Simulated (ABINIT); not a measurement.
# CaClF (Rorisite) in ABINIT: the effect of functional

CaClF (Rorisite):

```xyz
6
Lattice="3.8940 0.0000 0.0000 0.0000 3.8940 0.0000 0.0000 0.0000 6.8180" Properties=species:S:1:pos:R:3 pbc="T T T"
Ca    0.0000    1.9470    5.4803
Ca    1.9470    0.0000    1.3377
Cl    0.0000    1.9470    2.4327
Cl    1.9470    0.0000    4.3853
F     1.9470    1.9470    0.0000
F     0.0000    0.0000    0.0000
```

Alike in all runs:

* Program: ABINIT 10.8.3 (patched build)
* Task: band structure
* Potentials or basis: JTH PAW PBE v2.0
* Cutoff: 816 eV
* k mesh: 7 × 7 × 4
* Occupations: fermi-dirac, width 0.05 eV
* Spin: no spin polarisation

```tsv
functional	gap on the mesh (eV)	pressure (GPa)	largest force (eV/Å)
LDA	?	?	?
PBEsol	5.52	-2.5	0.16
BLYP	5.68	3.2	0.02
AM05	5.58	-1.2	0.14
r2SCAN	6.27	-1.2	0.14
SCAN	6.29	-1.8	0.20
```

Q: What does the run with functional LDA give?

A: gap on the mesh 5.39 eV; pressure -5.9 GPa; largest force 0.32 eV/Å.

Caveats: the PAW data sets were made with another functional, which shifts forces and pressure a little.

Run times: 6 timed runs behind this (inputs of 6 atoms) took 3.6 to 9.5 min of wall time each (median 3.7 min), on 4 MPI ranks of Arm Neoverse V1. For example: LDA band structure, 3.6 min; SCAN band structure, 9.5 min. Each time covers all that its run computed. The hosts were shared with other jobs.
